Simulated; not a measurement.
**Th: LDA, GGA and meta-GGA on one cell**

Aim: hold the geometry of Th and change the functional (LDA, PBEsol, r²SCAN), with LAPW and PAW, to see how pressure and electronic structure move. Some runs scale the volume too.

Method: DFT, scalar-relativistic, functionals as named in each step.

## 1. The structure to begin with

The structure is cubic, space group Im-3m (No. 229). Conventional cell: a = 4.110 Å, b = 4.110 Å, c = 4.110 Å, α = 90.00°, β = 90.00°, γ = 90.00°. Th (site symmetry m-3m) has 8 Th at 3.56 Å as nearest neighbours.

Coordinates:

```xyz
1
Lattice="-2.0550 2.0550 2.0550 2.0550 -2.0550 2.0550 2.0550 2.0550 -2.0550" Properties=species:S:1:pos:R:3 pbc="T T T"
Th    0.0000    0.0000    0.0000
```

## 2. LDA, LAPW

input.yaml reads:

```yaml
crystal:
  lattice:
    - [-2.055, 2.055, 2.055]
    - [2.055, -2.055, 2.055]
    - [2.055, 2.055, -2.055]
  atoms:
    - { symbol: Th, position: [0.0, 0.0, 0.0] }
kpoints:
  mp_grid: { grid: [13, 13, 13] }
  band_path:
    path:
      - [0.0, 0.0, 0.0]
      - [0.5, -0.5, 0.5]
      - [0.0, 0.0, 0.5]
      - [0.0, 0.0, 0.0]
      - [0.25, 0.25, 0.25]
      - [0.5, -0.5, 0.5]
      - [0.25, 0.25, 0.25]
      - [0.0, 0.0, 0.5]
    npoints: 5
scf:
  occupations: { method: fermi_dirac, width: 0.03 }
hamiltonian:
  xc: lda
  pseudopotentials: { kind: all_electron, lapw: { basis_error: 0.0005 } }
output:
  forces: true
  stress: true
  eigenvalues: true
```

Output, shortened:

```text
LAPW: plane waves up to 6.096 Å⁻¹, error target 5.0e-4 eV per atom; small_component_spin mean_spin; Th in spheres of 1.780 Å, 28 of its electrons in bands, Dirac shells []
[...]
Pseudopotentials: kind: all_electron
Pseudopotential: Th, LAPW, valence charge 28, Koelling and Harmon's equation, gaussian nucleus
Functional definition: SPW92
[...]
Crystal: 1 atoms, lattice volume = 34.713 Å³
Basis set: ecut = 141.574533496768 eV, 135 PW (Γ), exchange–correlation at level 2
Bands: 18, of which v1, the nominal top of the filled ones, is band 14 counted from 1 (13 counted from 0)
Symmetry: 48 space group operations
Space group: Im-3m (ITA 229), of the structure as read, at distance tolerance 3.3e-5 Å
k-points: 84 of 2197
[...]
SCF iter   1: F=—  HF=-718941.470823 eV  |F-HF|=—  |Δ(HF+E_count)|=         —  Δρ=4.18e-3  dr2=6.22e-3  ethr=2.21e-5  ⟨swp⟩=3.8  Hψ=10772  notcnv=0
[...]
SCF iter   7: F=-718941.469564 eV  HF=-718941.469564 eV  |F-HF|=2.46e-8  |Δ(HF+E_count)|=   3.46e-7  Δρ=1.12e-5  dr2=3.82e-8  ethr=1.37e-10  ⟨swp⟩=2.0  Hψ=7944  notcnv=0
[...]
NSCF: frozen V_eff on 36 k-points
SCF converged after 7 iterations
Free energy (F): -718941.469564 eV
[...]
E sigma→0 (E₀):  -718941.466455 eV
Entropy (-TS):   -0.006217 eV (-6.217 meV/atom)
Fermi energy:    19.101488 eV
[...]
--- Forces (eV/Å), atoms counted from 1 ---
  atom   1  Th    -0.00000000     0.00000000    -0.00000000
[...]
--- Stress (GPa, compression-positive) ---
       -7.822596       0.000000       0.000000
        0.000000      -7.822596       0.000000
        0.000000       0.000000      -7.822596
  P = ⅓ Tr σ = -7.8226 GPa (-78.226 kbar)
--- Band table (eV; the first three rows and the last of 84) ---
  k-point 0: bands = ["-164.2826", "-164.2826", "-164.2826", "-64.9519", "-64.9519", "-64.9452", "-64.9452", "-64.9452", "-20.6600", "2.5127", "2.5127", "2.5127", "14.4346", "20.1660", "20.1660", "20.1660", "20.3500", "20.3500"]
[...]
```

Run time: 7.6 s. Hardware: 1 thread, shared host.

This run gives: pressure -7.82 GPa; no gap.

## 3. LDA, PAW

Edit input.yaml of step 2 so:

```diff
@@ -24,3 +24,3 @@
   xc: lda
-  pseudopotentials: { kind: all_electron, lapw: { basis_error: 0.0005 } }
+  pseudopotentials: { kind: paw }
 output:
@@ -29 +29,2 @@
   eigenvalues: true
+  efg: { contact_densities: true }
```

Output, shortened:

```text
Th: output.efg is read without spin–orbit coupling, which moves field gradients at and beside such atoms by some per cent and up to a factor of two; PAW files take it under magnetization.noncollinear and magnetization.spin_orbit
[...]
Pseudopotentials: kind: paw
Pseudopotential: Th, paw, valence charge 12, recommended cutoff 420 eV (normal)
[... 1 set-up line as earlier in the session ...]
[...]
Crystal: 1 atoms, lattice volume = 34.713 Å³
Basis set: ecut = 420 eV, 675 PW (Γ)
Bands: 10, of which v1, the nominal top of the filled ones, is band 6 counted from 1 (5 counted from 0)
[... 2 set-up lines as earlier in the session ...]
k-points: 84 of 2197
[...]
SCF iter   1: F=—  HF=-12872.094894 eV  |F-HF|=—  |Δ(HF+E_count)|=         —  Δρ=3.50e-3  dr2=2.57e-3  ethr=1.77e-3  ⟨swp⟩=4.3  Hψ=4433  notcnv=0
[...]
NSCF: frozen V_eff on 36 k-points
SCF converged after 6 iterations
Free energy (F): -12872.094660 eV
[...]
E sigma→0 (E₀):  -12872.091537 eV
Entropy (-TS):   -0.006246 eV (-6.246 meV/atom)
Fermi energy:    14.110671 eV
[...]
--- Forces (eV/Å), atoms counted from 1 ---
  atom   1  Th    -0.00000000     0.00000000     0.00000000
[...]
--- Stress (GPa, compression-positive) ---
       -7.883267       0.000000       0.000000
        0.000000      -7.883267      -0.000000
       -0.000000      -0.000000      -7.883267
  P = ⅓ Tr σ = -7.8833 GPa (-78.833 kbar)
--- PAW observables at the nuclei: V_zz in 10²¹ V/m², potentials from the cell's mean, atoms counted from 1 ---
  atom   1  Th V_zz =    -0.000000   η = 0.0000   by run symmetry: forbidden
            electrostatic potential = -20420.703286 V   contact ρ = 30952733.200393 e/Å³
--- Band table (eV; the first three rows and the last of 84) ---
  k-point 0: bands = ["-25.6669", "-2.4823", "-2.4823", "-2.4823", "9.4451", "15.1646", "15.1646", "15.1646", "15.3635", "15.3635"]
[...]
```

It took 4.1 s on 1 thread, shared host.

This run gives: pressure -7.88 GPa; no gap.

## 4. LDA, LAPW, volume × 1.04

input.yaml reads:

```yaml
crystal:
  lattice:
    - [-2.0820425748, 2.0820425748, 2.0820425748]
    - [2.0820425748, -2.0820425748, 2.0820425748]
    - [2.0820425748, 2.0820425748, -2.0820425748]
  atoms:
    - { symbol: Th, position: [0.0, 0.0, 0.0] }
kpoints:
  mp_grid: { grid: [13, 13, 13] }
scf:
  occupations: { method: fermi_dirac, width: 0.03 }
hamiltonian:
  xc: lda
  pseudopotentials: { kind: all_electron, lapw: { basis_error: 0.0005 } }
output:
  forces: true
  stress: true
  eigenvalues: true
```

Output, shortened:

```text
LAPW: plane waves up to 6.013 Å⁻¹, error target 5.0e-4 eV per atom; small_component_spin mean_spin; Th in spheres of 1.803 Å, 28 of its electrons in bands, Dirac shells []
[...]
[... 3 set-up lines as earlier in the session ...]
[...]
Crystal: 1 atoms, lattice volume = 36.102 Å³
Basis set: ecut = 137.74713829091525 eV, 135 PW (Γ), exchange–correlation at level 2
Bands: 18, of which v1, the nominal top of the filled ones, is band 14 counted from 1 (13 counted from 0)
[... 2 set-up lines as earlier in the session ...]
k-points: 84 of 2197
[...]
SCF iter   1: F=—  HF=-718941.397004 eV  |F-HF|=—  |Δ(HF+E_count)|=         —  Δρ=4.44e-3  dr2=7.76e-3  ethr=2.77e-5  ⟨swp⟩=3.8  Hψ=10746  notcnv=0
[...]
SCF iter   7: F=-718941.395725 eV  HF=-718941.395725 eV  |F-HF|=1.07e-8  |Δ(HF+E_count)|=   6.20e-7  Δρ=1.22e-5  dr2=4.65e-8  ethr=6.73e-9  ⟨swp⟩=2.0  Hψ=4897  notcnv=0
[...]
SCF converged after 7 iterations
Free energy (F): -718941.395725 eV
[...]
E sigma→0 (E₀):  -718941.392225 eV
Entropy (-TS):   -0.007001 eV (-7.001 meV/atom)
Fermi energy:    18.294214 eV
[...]
--- Forces (eV/Å), atoms counted from 1 ---
  atom   1  Th    -0.00000000     0.00000000     0.00000000
[...]
--- Stress (GPa, compression-positive) ---
       -9.170608      -0.000000       0.000000
       -0.000000      -9.170608      -0.000000
        0.000000      -0.000000      -9.170608
  P = ⅓ Tr σ = -9.1706 GPa (-91.706 kbar)
--- Band table (eV; the first three rows and the last of 84) ---
  k-point 0: bands = ["-165.2290", "-165.2290", "-165.2290", "-65.8944", "-65.8944", "-65.8876", "-65.8876", "-65.8876", "-21.5470", "1.5459", "1.5459", "1.5459", "13.6557", "19.3523", "19.3523", "19.3523", "19.5031", "19.5031"]
[...]
```

Run time: 6.5 s. Hardware: 1 thread, shared host.

Result: pressure -9.17 GPa; no gap.

## 5. LDA, PAW, volume × 1.04

Edit input.yaml of step 4 so:

```diff
@@ -13,3 +13,3 @@
   xc: lda
-  pseudopotentials: { kind: all_electron, lapw: { basis_error: 0.0005 } }
+  pseudopotentials: { kind: paw }
 output:
@@ -18 +18,2 @@
   eigenvalues: true
+  efg: { contact_densities: true }
```

Output, shortened:

```text
Th: output.efg is read without spin–orbit coupling, which moves field gradients at and beside such atoms by some per cent and up to a factor of two; PAW files take it under magnetization.noncollinear and magnetization.spin_orbit
[...]
[... 3 set-up lines as earlier in the session ...]
[...]
Crystal: 1 atoms, lattice volume = 36.102 Å³
Basis set: ecut = 420 eV, 683 PW (Γ)
Bands: 10, of which v1, the nominal top of the filled ones, is band 6 counted from 1 (5 counted from 0)
[... 2 set-up lines as earlier in the session ...]
k-points: 84 of 2197
[...]
SCF iter   1: F=—  HF=-12872.020390 eV  |F-HF|=—  |Δ(HF+E_count)|=         —  Δρ=3.28e-3  dr2=2.19e-3  ethr=1.77e-3  ⟨swp⟩=4.3  Hψ=4436  notcnv=0
[...]
SCF converged after 6 iterations
Free energy (F): -12872.020312 eV
[...]
E sigma→0 (E₀):  -12872.016792 eV
Entropy (-TS):   -0.007041 eV (-7.041 meV/atom)
Fermi energy:    13.494560 eV
[...]
--- Forces (eV/Å), atoms counted from 1 ---
  atom   1  Th     0.00000000    -0.00000000     0.00000000
[...]
--- Stress (GPa, compression-positive) ---
       -9.226672       0.000000       0.000000
        0.000000      -9.226672       0.000000
       -0.000000      -0.000000      -9.226672
  P = ⅓ Tr σ = -9.2267 GPa (-92.267 kbar)
--- PAW observables at the nuclei: V_zz in 10²¹ V/m², potentials from the cell's mean, atoms counted from 1 ---
  atom   1  Th V_zz =    +0.000000   η = 0.0000   by run symmetry: forbidden
            electrostatic potential = -20419.740089 V   contact ρ = 30952729.941121 e/Å³
--- Band table (eV; the first three rows and the last of 84) ---
  k-point 0: bands = ["-26.3632", "-3.2579", "-3.2579", "-3.2579", "8.8575", "14.5414", "14.5414", "14.5414", "14.7079", "14.7079"]
[...]
```

It took 3.5 s on 1 thread, shared host.

In short: pressure -9.23 GPa; no gap.

## 6. PBEsol, LAPW

input.yaml reads:

```yaml
crystal:
  lattice:
    - [-2.055, 2.055, 2.055]
    - [2.055, -2.055, 2.055]
    - [2.055, 2.055, -2.055]
  atoms:
    - { symbol: Th, position: [0.0, 0.0, 0.0] }
kpoints:
  mp_grid: { grid: [13, 13, 13] }
  band_path:
    path:
      - [0.0, 0.0, 0.0]
      - [0.5, -0.5, 0.5]
      - [0.0, 0.0, 0.5]
      - [0.0, 0.0, 0.0]
      - [0.25, 0.25, 0.25]
      - [0.5, -0.5, 0.5]
      - [0.25, 0.25, 0.25]
      - [0.0, 0.0, 0.5]
    npoints: 5
scf:
  occupations: { method: fermi_dirac, width: 0.03 }
hamiltonian:
  xc: pbesol
  pseudopotentials: { kind: all_electron, lapw: { basis_error: 0.0005 } }
output:
  forces: true
  stress: true
  eigenvalues: true
```

Output, shortened:

```text
LAPW: plane waves up to 6.099 Å⁻¹, error target 5.0e-4 eV per atom; small_component_spin mean_spin; Th in spheres of 1.780 Å, 28 of its electrons in bands, Dirac shells []
[...]
[... 2 set-up lines as earlier in the session ...]
Functional definition: PBEsol
[...]
Crystal: 1 atoms, lattice volume = 34.713 Å³
Basis set: ecut = 141.71529451832595 eV, 135 PW (Γ), exchange–correlation at level 2
Bands: 18, of which v1, the nominal top of the filled ones, is band 14 counted from 1 (13 counted from 0)
[... 2 set-up lines as earlier in the session ...]
k-points: 84 of 2197
[...]
SCF iter   1: F=—  HF=-719125.054603 eV  |F-HF|=—  |Δ(HF+E_count)|=         —  Δρ=4.68e-3  dr2=8.10e-3  ethr=2.88e-5  ⟨swp⟩=3.7  Hψ=10710  notcnv=0
[...]
SCF iter   7: F=-719125.053053 eV  HF=-719125.053053 eV  |F-HF|=2.44e-8  |Δ(HF+E_count)|=   3.61e-8  Δρ=5.89e-6  dr2=9.93e-9  ethr=3.25e-9  ⟨swp⟩=2.0  Hψ=4895  notcnv=0
[...]
NSCF: frozen V_eff on 36 k-points
SCF converged after 7 iterations
Free energy (F): -719125.053053 eV
[...]
E sigma→0 (E₀):  -719125.049971 eV
Entropy (-TS):   -0.006165 eV (-6.165 meV/atom)
Fermi energy:    19.202336 eV
[...]
--- Forces (eV/Å), atoms counted from 1 ---
  atom   1  Th    -0.00000000    -0.00000000    -0.00000000
[...]
--- Stress (GPa, compression-positive) ---
       -6.509710       0.000000      -0.000000
        0.000000      -6.509710       0.000000
       -0.000000       0.000000      -6.509710
  P = ⅓ Tr σ = -6.5097 GPa (-65.097 kbar)
--- Band table (eV; the first three rows and the last of 84) ---
  k-point 0: bands = ["-164.2534", "-164.2534", "-164.2534", "-64.8750", "-64.8750", "-64.8687", "-64.8687", "-64.8687", "-20.4468", "2.6587", "2.6587", "2.6587", "14.5275", "20.2984", "20.2984", "20.2984", "20.4654", "20.4654"]
[...]
```

It took 7.7 s on 1 thread, shared host.

In short: pressure -6.51 GPa; no gap.

## 7. PBEsol, PAW

Edit input.yaml of step 6 so:

```diff
@@ -24,3 +24,3 @@
   xc: pbesol
-  pseudopotentials: { kind: all_electron, lapw: { basis_error: 0.0005 } }
+  pseudopotentials: { kind: paw }
 output:
@@ -29 +29,2 @@
   eigenvalues: true
+  efg: { contact_densities: true }
```

Output, shortened:

```text
Th: output.efg is read without spin–orbit coupling, which moves field gradients at and beside such atoms by some per cent and up to a factor of two; PAW files take it under magnetization.noncollinear and magnetization.spin_orbit
[...]
[... 3 set-up lines as earlier in the session ...]
[...]
Crystal: 1 atoms, lattice volume = 34.713 Å³
Basis set: ecut = 420 eV, 675 PW (Γ), exchange–correlation on 48×48×48 points (8 copies of the dense FFT grid, shifted against one another)
Bands: 10, of which v1, the nominal top of the filled ones, is band 6 counted from 1 (5 counted from 0)
[... 2 set-up lines as earlier in the session ...]
k-points: 84 of 2197
[...]
NSCF: frozen V_eff on 36 k-points
SCF converged after 6 iterations
Free energy (F): -13055.888521 eV
[...]
E sigma→0 (E₀):  -13055.885424 eV
Entropy (-TS):   -0.006193 eV (-6.193 meV/atom)
Fermi energy:    14.213154 eV
[...]
--- Forces (eV/Å), atoms counted from 1 ---
  atom   1  Th     0.00000000    -0.00000000     0.00000000
[...]
--- Stress (GPa, compression-positive) ---
       -6.568661       0.000000      -0.000000
        0.000000      -6.568661      -0.000000
        0.000000      -0.000000      -6.568661
  P = ⅓ Tr σ = -6.5687 GPa (-65.687 kbar)
--- PAW observables at the nuclei: V_zz in 10²¹ V/m², potentials from the cell's mean, atoms counted from 1 ---
  atom   1  Th V_zz =    -0.000000   η = 0.0000   by run symmetry: forbidden
            electrostatic potential = -20420.403680 V   contact ρ = 31035616.405207 e/Å³
--- Band table (eV; the first three rows and the last of 84) ---
  k-point 0: bands = ["-25.4498", "-2.3350", "-2.3350", "-2.3350", "9.5399", "15.2982", "15.2982", "15.2982", "15.4807", "15.4807"]
[...]
```

It took 4.2 s on 1 thread, shared host.

In short: pressure -6.57 GPa; no gap.

## 8. r²SCAN, LAPW

Edit input.yaml of step 7 so:

```diff
@@ -23,4 +23,4 @@
 hamiltonian:
-  xc: pbesol
-  pseudopotentials: { kind: paw }
+  xc: r2scan
+  pseudopotentials: { kind: all_electron, lapw: { basis_error: 0.0005 } }
 output:
@@ -29,2 +29 @@
   eigenvalues: true
-  efg: { contact_densities: true }
```

Output, shortened:

```text
LAPW: plane waves up to 6.106 Å⁻¹, error target 5.0e-4 eV per atom; small_component_spin mean_spin; Th in spheres of 1.780 Å, 28 of its electrons in bands, Dirac shells []
[...]
[... 2 set-up lines as earlier in the session ...]
Functional definition: r2SCAN
[...]
Crystal: 1 atoms, lattice volume = 34.713 Å³
Basis set: ecut = 142.05364139019662 eV, 135 PW (Γ), exchange–correlation at level 3
Bands: 18, of which v1, the nominal top of the filled ones, is band 14 counted from 1 (13 counted from 0)
[... 2 set-up lines as earlier in the session ...]
k-points: 84 of 2197
[...]
SCF iter   1: F=—  HF=-719389.940496 eV  |F-HF|=—  |Δ(HF+E_count)|=         —  Δρ=6.17e-3  dr2=1.50e-2  dr2_τ=2.50e0  ethr=5.31e-5  ⟨swp⟩=3.4  Hψ=10581  notcnv=0
[...]
SCF iter   8: F=-719389.984653 eV  HF=-719389.984653 eV  |F-HF|=4.07e-8  |Δ(HF+E_count)|=   3.42e-7  Δρ=1.01e-5  dr2=3.27e-8  dr2_τ=1.10e-8  ethr=2.13e-9  ⟨swp⟩=2.8  Hψ=4977  notcnv=0
[...]
NSCF: frozen V_eff on 36 k-points
SCF converged after 8 iterations
Free energy (F): -719389.984653 eV
[...]
E sigma→0 (E₀):  -719389.982308 eV
Entropy (-TS):   -0.004691 eV (-4.691 meV/atom)
Fermi energy:    19.433578 eV
[...]
--- Forces (eV/Å), atoms counted from 1 ---
  atom   1  Th    -0.00000000     0.00000000    -0.00000000
[...]
--- Stress (GPa, compression-positive) ---
       -3.593368      -0.000000      -0.000000
       -0.000000      -3.593368      -0.000000
       -0.000000      -0.000000      -3.593368
  P = ⅓ Tr σ = -3.5934 GPa (-35.934 kbar)
--- Band table (eV; the first three rows and the last of 84) ---
  k-point 0: bands = ["-167.9362", "-167.9362", "-167.9362", "-66.4965", "-66.4965", "-66.4965", "-66.4942", "-66.4942", "-21.3191", "2.1630", "2.1630", "2.1630", "14.5404", "20.7149", "20.7149", "20.7149", "20.8643", "20.8643"]
[...]
```

Wall time 10 s (1 thread, shared host).

Result: pressure -3.59 GPa; no gap.

## 9. r²SCAN, PAW

Edit input.yaml of step 8 so:

```diff
@@ -24,3 +24,3 @@
   xc: r2scan
-  pseudopotentials: { kind: all_electron, lapw: { basis_error: 0.0005 } }
+  pseudopotentials: { kind: paw }
 output:
@@ -29 +29,2 @@
   eigenvalues: true
+  efg: { contact_densities: true }
```

Output, shortened:

```text
Th: output.efg is read without spin–orbit coupling, which moves field gradients at and beside such atoms by some per cent and up to a factor of two; PAW files take it under magnetization.noncollinear and magnetization.spin_orbit
[...]
[... 1 set-up line as earlier in the session ...]
Pseudopotential: Th, paw, valence charge 12, recommended cutoff 500 eV (meta_gga)
[... 1 set-up line as earlier in the session ...]
[...]
Crystal: 1 atoms, lattice volume = 34.713 Å³
Basis set: ecut = 500 eV, 935 PW (Γ), exchange–correlation on 108×108×108 points (64 copies of the dense FFT grid, shifted against one another)
Bands: 10, of which v1, the nominal top of the filled ones, is band 6 counted from 1 (5 counted from 0)
[... 2 set-up lines as earlier in the session ...]
k-points: 84 of 2197
[...]
NSCF: frozen V_eff on 36 k-points
SCF converged after 7 iterations
Free energy (F): -13244.371649 eV
[...]
E sigma→0 (E₀):  -13244.369290 eV
Entropy (-TS):   -0.004718 eV (-4.718 meV/atom)
Fermi energy:    14.443132 eV
[...]
--- Forces (eV/Å), atoms counted from 1 ---
  atom   1  Th     0.00000000    -0.00000000     0.00000000
[...]
--- Stress (GPa, compression-positive) ---
       -3.645812       0.000000       0.000000
       -0.000000      -3.645812       0.000000
        0.000000      -0.000000      -3.645812
  P = ⅓ Tr σ = -3.6458 GPa (-36.458 kbar)
--- PAW observables at the nuclei: V_zz in 10²¹ V/m², potentials from the cell's mean, atoms counted from 1 ---
  atom   1  Th V_zz =    -0.000000   η = 0.0000   by run symmetry: forbidden
            electrostatic potential = -20419.656088 V   contact ρ = 31062218.837986 e/Å³
--- Band table (eV; the first three rows and the last of 84) ---
  k-point 0: bands = ["-26.3218", "-2.8367", "-2.8367", "-2.8367", "9.5530", "15.7140", "15.7140", "15.7140", "15.8770", "15.8770"]
[...]
```

It took 8.1 s on 1 thread, shared host.

Result: pressure -3.65 GPa; no gap.

## 10. Functionals side by side

| run | pressure (GPa) | SCF cycles, all passes |
| --- | --- | --- |
| LDA, LAPW | -7.82 | 7 |
| LDA, PAW | -7.88 | 6 |
| LDA, LAPW, volume × 1.04 | -9.17 | 7 |
| LDA, PAW, volume × 1.04 | -9.23 | 6 |
| PBEsol, LAPW | -6.51 | 7 |
| PBEsol, PAW | -6.57 | 6 |
| r²SCAN, LAPW | -3.59 | 8 |
| r²SCAN, PAW | -3.65 | 7 |

## 11. Results

| quantity | value |
| --- | --- |
| pressure, LDA (LAPW) | -7.82 GPa |
| pressure, PBEsol (LAPW) | -6.51 GPa |
| pressure, r²SCAN (LAPW) | -3.59 GPa |
| pressure, LDA, LAPW, volume × 1.04 | -9.17 GPa |

What this shows: At the same cell the pressure rises in the order LDA (-7.8 GPa) < PBEsol (-6.5 GPa) < r²SCAN (-3.6 GPa) (LAPW): the lower it is, the smaller the cell that the functional wants. Over the pairs set side by side here (LDA, LDA, PBEsol, r²SCAN), PAW stays within 0.06 GPa of LAPW. Spin-orbit coupling is left out, though the cell holds Th; in elements this heavy it can shift bands and gaps by tenths of an eV.
